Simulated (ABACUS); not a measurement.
# TiFe (Pm-3m) in ABACUS: reference runs

Reference runs on TiFe: the cell as given and a disturbed copy.

Everything below comes from runs of ABACUS 3.10.1. Logs are shortened: lines on timing, memory, paths and dates and some standing lists are left out, and cuts for length are marked.

### 1 The structure

The structure is cubic, space group Pm-3m (No. 221). Conventional cell: a = 2.976 Å, b = 2.976 Å, c = 2.976 Å, α = 90.00°, β = 90.00°, γ = 90.00°. Around Fe (site symmetry m-3m) lie 8 Ti at 2.58 Å. Around Ti (site symmetry m-3m) lie 8 Fe at 2.58 Å.

### 2 Single point, PBE, collinear spin, ferromagnetic start

Input file INPUT:

```
INPUT_PARAMETERS
suffix              TiFe
calculation         scf
basis_type          pw
pseudo_dir          ./
symmetry            1
dft_functional      pbe
ecutwfc             90
pseudo_rcut         10
nspin               2
nbands              20
ks_solver           dav
smearing_method     fd
smearing_sigma      0.00367493
scf_thr             1e-08
scf_nmax            100
mixing_type         broyden
mixing_beta         0.4
cal_force           1
cal_stress          1
kpar                4
```

Input file STRU:

```
ATOMIC_SPECIES
Fe 55.8450 Fe.upf
Ti 47.8670 Ti.upf

LATTICE_CONSTANT
1.8897261246

LATTICE_VECTORS
2.9760000000 0.0000000000 0.0000000000
0.0000000000 2.9760000000 0.0000000000
0.0000000000 0.0000000000 2.9760000000

ATOMIC_POSITIONS
Direct

Fe
0.0
1
0.0000000000 0.0000000000 0.0000000000 1 1 1 mag 3

Ti
0.0
1
0.5000000000 0.5000000000 0.5000000000 1 1 1 mag 1
```

Input file KPT:

```
K_POINTS
0
Gamma
9 9 9 0 0 0
```

Potentials or basis: PseudoDojo NC SR 0.4.1 PBE standard, plane waves.

Started as:

```
> OMP_NUM_THREADS=1 mpirun -np 4 abacus > log
```

running log:

```text
ABACUS v3.10.1

               Atomic-orbital Based Ab-initio Computation at UStc

 ------------------------------------------------------------------------------------

 READING GENERAL INFORMATION
                           global_out_dir = OUT.TiFe/
                           global_in_card = INPUT
                               pseudo_dir = ./
                              orbital_dir =
                                    DSIZE = 4
                                    GSIZE = 1

 READING UNITCELL INFORMATION
                                    ntype = 2
                  lattice constant (Bohr) = 1.88973
              lattice constant (Angstrom) = 1

 READING ATOM TYPE 1
                               atom label = Fe
                      L=0, number of zeta = 1
                      L=1, number of zeta = 1
                      L=2, number of zeta = 1
             number of atom for this type = 1
               magnetization of element 1 = 3

 READING ATOM TYPE 2
                               atom label = Ti
                      L=0, number of zeta = 1
                      L=1, number of zeta = 1
                      L=2, number of zeta = 1
             number of atom for this type = 1
               magnetization of element 2 = 1

                        TOTAL ATOM NUMBER = 2
DIRECT COORDINATES
    atom                   x                   y                   z     mag                  vx                  vy                  vz
taud_Fe1            0.0000000000        0.0000000000        0.0000000000  3.0000        0.0000000000        0.0000000000        0.0000000000
taud_Ti1            0.5000000000        0.5000000000        0.5000000000  1.0000        0.0000000000        0.0000000000        0.0000000000

                          Volume (Bohr^3) = 177.867
                             Volume (A^3) = 26.3571

 Lattice vectors: (Cartesian coordinate: in unit of a_0)
               +2.976                  +0                  +0
                   +0              +2.976                  +0
                   +0                  +0              +2.976
 Reciprocal vectors: (Cartesian coordinate: in unit of 2 pi/a_0)
            +0.336022                  -0                  +0
                   -0           +0.336022                  -0
                   +0                  -0           +0.336022
 The esolver type has been set to : ksdft_pw

                PAO radial cut off (Bohr) = 10

 Read in pseudopotential file is Fe.upf
                     pseudopotential type = NC
          exchange-correlation functional = PBE
                 nonlocal core correction = 1
                        valence electrons = 16
                                     lmax = 2
                           number of zeta = 4
                     number of projectors = 6
                           L of projector = 0
[... 5 lines left out ...]
                PAO radial cut off (Bohr) = 10

 Read in pseudopotential file is Ti.upf
                     pseudopotential type = NC
          exchange-correlation functional = PBE
                 nonlocal core correction = 1
                        valence electrons = 12
                                     lmax = 2
                           number of zeta = 4
                     number of projectors = 6
                           L of projector = 0
                           L of projector = 0
                           L of projector = 1
                           L of projector = 1
                           L of projector = 2
                           L of projector = 2
     initial pseudo atomic orbital number = 20
 The readin total magnetization is 4

 SETUP THE ELECTRONS NUMBER
            electron number of element Fe = 16
      total electron number of element Fe = 16
            electron number of element Ti = 12
      total electron number of element Ti = 12
            AUTOSET number of electrons:  = 28
                           occupied bands = 14
                                   NBANDS = 20
                                   NLOCAL = 18

%%%%%%%%%%%%%%%%%%%%%%%%%%%%%%%%%%%%%%%%%%%%%%%%%%%%%%%%%%%%%%%%%%%%%%%%%%%%%%%%%%%%%%%%%%%%%%%%%%%%%%%%%%
 Warning: the number of valence electrons in pseudopotential > 8 for Fe: [Ar] 3d6 4s2
 Warning: the number of valence electrons in pseudopotential > 4 for Ti: [Ar] 3d2 4s2
 Pseudopotentials with additional electrons can yield (more) accurate outcomes, but may be less efficient.
 If you're confident that your chosen pseudopotential is appropriate, you can safely ignore this warning.
%%%%%%%%%%%%%%%%%%%%%%%%%%%%%%%%%%%%%%%%%%%%%%%%%%%%%%%%%%%%%%%%%%%%%%%%%%%%%%%%%%%%%%%%%%%%%%%%%%%%%%%%%%

 SETUP THE PLANE WAVE BASIS
 energy cutoff for charge/potential (unit:Ry) = 360
            fft grid for charge/potential = [ 36, 36, 36 ]
                        fft grid division = [ 1, 1, 1 ]
        big fft grid for charge/potential = [ 36, 36, 36 ]
                                     nbxx = 46656
                                     nrxx = 46656

 SETUP PLANE WAVES FOR CHARGE/POTENTIAL
                    number of plane waves = 20377
                         number of sticks = 889

 PARALLEL PW FOR CHARGE/POTENTIAL
     PROC   COLUMNS(POT)             PW
[... 37 lines left out ...]
                       LATTICE CONSTANT A = 2.976
Original cell was already a primitive cell.
                        ROTATION MATRICES = 48
              PURE POINT GROUP OPERATIONS = 48
                   SPACE GROUP OPERATIONS = 48
                              POINT GROUP = O_h
               POINT GROUP IN SPACE GROUP = O_h

 SETUP K-POINTS
                                    nspin = 2
                   Input type of k points = Monkhorst-Pack(Gamma)
                                   nkstot = 729
                       right hand lattice = 1
(for reciprocal lattice: )
                             BRAVAIS TYPE = 1
                     BRAVAIS LATTICE NAME = 01. Cubic P (simple)
                                    ibrav = 1
                       right hand lattice = 1
(for k-lattice: )
                             BRAVAIS TYPE = 1
                     BRAVAIS LATTICE NAME = 01. Cubic P (simple)
                                    ibrav = 1
                       right hand lattice = 1
                        ROTATION MATRICES = 48
                               nkstot_ibz = 35
K-POINTS REDUCTION ACCORDING TO SYMMETRY
     IBZ    DIRECT_X    DIRECT_Y    DIRECT_Z  WEIGHT  ibz2bz
       1  0.00000000  0.00000000  0.00000000  0.0014       0
       2  0.11111111  0.00000000  0.00000000  0.0082       1
       3  0.22222222  0.00000000  0.00000000  0.0082       2
       4  0.33333333  0.00000000  0.00000000  0.0082       3
       5  0.44444444  0.00000000  0.00000000  0.0082       4
       6  0.11111111  0.11111111  0.00000000  0.0165      10
[... 22 lines left out ...]
      29  0.33333333  0.33333333  0.22222222  0.0329     192
      30  0.44444444  0.33333333  0.22222222  0.0658     193
[... 5 further k points ...]

                               nkstot now = 35
[... K-POINTS DIRECT COORDINATES: 35 rows ...]

           k-point number in this process = 9
       minimum distributed K point number = 8
[... stars of the k points ...]
                             nks(nspin=2) = 18
                          nkstot(nspin=2) = 70

[... K-POINTS CARTESIAN COORDINATES: 18 rows ...]

[... K-POINTS DIRECT COORDINATES: 18 rows ...]

 SETUP PLANE WAVES FOR WAVE FUNCTIONS
     energy cutoff for wavefunc (unit:Ry) = 90
              fft grid for wave functions = [ 36, 36, 36 ]
                    number of plane waves = 2969
                         number of sticks = 249

 PARALLEL PW FOR WAVE FUNCTIONS
     PROC   COLUMNS(POT)             PW
        1            249           2969
 --------------- sum -------------------
        1            249           2969

 SETUP NONLOCAL PSEUDOPOTENTIALS IN PLANE WAVE BASIS
 Fe non-local projectors:
 projector 1 L=0
 projector 2 L=0
 projector 3 L=1
 projector 4 L=1
 projector 5 L=2
 projector 6 L=2
 Ti non-local projectors:
 projector 1 L=0
 projector 2 L=0
 projector 3 L=1
 projector 4 L=1
 projector 5 L=2
 projector 6 L=2
      TOTAL NUMBER OF NONLOCAL PROJECTORS = 36

 Init Non-Local PseudoPotential table :
 Init Non-Local-Pseudopotential done.

                                     npwx = 2573

 Make real space PAO into reciprocal space.
       max mesh points in Pseudopotential = 1001
     dq(describe PAO in reciprocal space) = 0.01
                                    max q = 1143

 number of pseudo atomic orbitals for Fe is 4
WARNING: norm of atomic wavefunction # 4 of atomic type Fe is 0.999905, renormalized

 number of pseudo atomic orbitals for Ti is 4
WARNING: norm of atomic wavefunction # 3 of atomic type Ti is 0.999984, renormalized
WARNING: norm of atomic wavefunction # 4 of atomic type Ti is 0.999619, renormalized

 -------------------------------------------
 SELF-CONSISTENT
 -------------------------------------------
                                 init_chg = atomic

 PW ALGORITHM --------------- ION=   1  ELEC=   1--------------------------------
          total magnetism (Bohr mag/cell) = 1.17204
       absolute magnetism (Bohr mag/cell) = 1.7148
                        nelec for spin up = 14.586
                      nelec for spin down = 13.414
[... 193 lines left out ...]
 Density error is 3.70472997191e-09
                          Error Threshold = 1.19678452456e-09
----------------------------------------------------------
     Energy           Rydberg                 eV
----------------------------------------------------------
 E_KohnSham     -369.4419737950      -5026.5159239783
 E_KS(sigma->0) -369.4417800235      -5026.5132875820
 E_Harris       -369.4420537986      -5026.5170124837
 E_band         -25.9619083494       -353.2298845059
 E_one_elec     -148.9858930912      -2027.0570676596
 E_Hartree      89.0691280278        1211.8476570696
 E_xc           -52.9623538412       -720.5897917325
 E_Ewald        -256.5624673474      -3490.7114488632
 E_entropy(-TS) -0.0003875430        -0.0052727926
 E_descf        0.0000000000         0.0000000000
 E_exx          0.0000000000         0.0000000000
 E_Fermi        1.2506285574         17.0156744623
----------------------------------------------------------

 charge density convergence is achieved
 final etot is -5026.515924 eV
 EFERMI = 17.015674462 eV

 STATE ENERGY(eV) AND OCCUPATIONS    NSPIN == 2
SPIN UP :
 1/9 kpoint (Cartesian) = 0.0000 0.0000 0.0000 (2553 pws)
       1       -69.8355     0.00137174
       2       -39.8415     0.00137174
       3       -35.8844     0.00137174
       4       -35.8844     0.00137174
       5       -35.8844     0.00137174
       6       -15.9549     0.00137174
[... 122 lines left out ...]
      19        20.1552    8.85717e-30
      20        25.6257    2.69570e-77

[... levels at 12 further k points ...]

------------------------------------------------------------------------------------------
 TOTAL-FORCE (eV/Angstrom)
------------------------------------------------------------------------------------------
                       Fe1         0.0000000000         0.0000000000         0.0000000000
                       Ti1         0.0000000000         0.0000000000         0.0000000000
------------------------------------------------------------------------------------------

----------------------------------------------------------------
 TOTAL-STRESS (KBAR)
----------------------------------------------------------------
       -41.0097542509         0.0000000000        -0.0000000000
        -0.0000000000       -41.0097542509        -0.0000000000
        -0.0000000000        -0.0000000000       -41.0097542509
----------------------------------------------------------------
 TOTAL-PRESSURE: -41.009754 KBAR

 --------------------------------------------
 !FINAL_ETOT_IS -5026.5159239782897203 eV
 --------------------------------------------
```

Wall time 16 s (4 MPI ranks of Intel Xeon Platinum 8488C (Sapphire Rapids), shared host); peak memory 0.4 GiB.

Results:

* Free energy: -5026.5159 eV
* Pressure: -4.1 GPa
* Band gap on the k mesh: none (metal or under the smearing width)
* Net moment: 0.00 μB per cell
* Absolute moment: 0.00 μB per cell

Caveat: the starting moments collapsed, and a magnetic state may lie lower.

(Part 1 of 2 ends here.)
